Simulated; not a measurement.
**MoP: the crystal squeezed far**

The task here is to estimate one member of a computed series from the others.

Computed with an electronic-structure code (DFT r²SCAN, with the methods named in each step, unless a step's input says otherwise).

## The structure to begin with

It takes space group P-6m2 (No. 187, hexagonal). The conventional cell has a = 3.230 Å, b = 3.230 Å, c = 3.176 Å, α = 90.00°, β = 90.00°, γ = 120.00°. Around Mo (site symmetry -6m2) lie 6 P at 2.45 Å. P (site symmetry -6m2) is surrounded by 6 Mo at 2.45 Å.

Structure file:

```
CELL_PARAMETERS angstrom
3.23040 0.00000 0.00000
-1.61520 2.79761 0.00000
0.00000 0.00000 3.17639
ATOMIC_POSITIONS crystal
Mo 0.00000 0.00000 0.00000
P 0.33333 0.66667 0.50000
```

Whether this phase is the stable one at these pressures isn't tested.

Atoms are numbered in the order of the input: Mo1, P2.

The first run:

input.yaml

```yaml
crystal:
  lattice:
    - [3.230404014, 0.0, 0.0]
    - [-1.615202007, 2.7976119406, 0.0]
    - [0.0, 0.0, 3.176389361]
  atoms:
    - { symbol: Mo, position: [0.0, 0.0, 0.0] }
    - { symbol: P, position: [0.3333333333, 0.6666666667, 0.5] }
kpoints:
  mp_grid: { grid: [13, 13, 11] }
  band_path:
    path:
      - [0.0, 0.0, 0.0]
      - [0.5, 0.0, 0.0]
      - [0.3333333333, 0.3333333333, 0.0]
      - [0.0, 0.0, 0.0]
      - [0.0, 0.0, 0.5]
      - [0.5, 0.0, 0.5]
      - [0.3333333333, 0.3333333333, 0.5]
      - [0.0, 0.0, 0.5]
      - [0.5, 0.0, 0.5]
    npoints: 14
scf:
  occupations: { method: fermi_dirac, width: 0.05 }
hamiltonian:
  xc: r2scan
  pseudopotentials: { kind: all_electron, lapw: { basis_error: 0.001 } }
output:
  forces: true
  stress: true
  eigenvalues: true
  populations: true
```

Run with:

```
$ dft run input.yaml --threads 1 --pin off --max-ram 2048MiB --backend cpu --events-out ev --progress --plain --runs-dir out
```

Among the steps run: The reference volume, LAPW; Volume scaled by 1, crystal datasets; Volume scaled by 0.85, LAPW; Volume scaled by 0.65, LAPW; Volume scaled by 0.4, LAPW; Volume scaled by 0.4, crystal datasets.

One table of the session follows, with a row left open; its other results are not shown here.

| method | volume over the first | volume (Å³/atom) | pressure (GPa) |
| --- | --- | --- | --- |
| LAPW | 1 | 14.353 | 1.03 |
| LAPW | 0.85 | 12.200 | 53.75 |
| LAPW | 0.65 | 9.330 | 241.53 |
| LAPW | 0.4 | 5.741 | 1182.53 |
| PAW | 1 | 14.353 | 1.04 |
| PAW | 0.85 | 12.200 | 53.79 |
| PAW | 0.65 | ? | ? |
| PAW | 0.4 | 5.741 | 1181.31 |
| crystal datasets | 1 | 14.353 | 1.03 |
| crystal datasets | 0.4 | 5.741 | 1182.53 |

Estimate the missing values for PAW, 0.65.

As computed: volume (Å³/atom): 9.330; pressure (GPa): 241.68.

To keep in mind: Warnings in the runs' records: gradients without spin orbit, crystal datasets made.

Cost: 14 timed runs behind this (inputs of 2 atoms) took 7.6 to 93 s of wall time each (median 35 s), on one thread of AMD EPYC 7R43 (Zen 3). The hosts were shared, so the times are rough. The program was a development build.
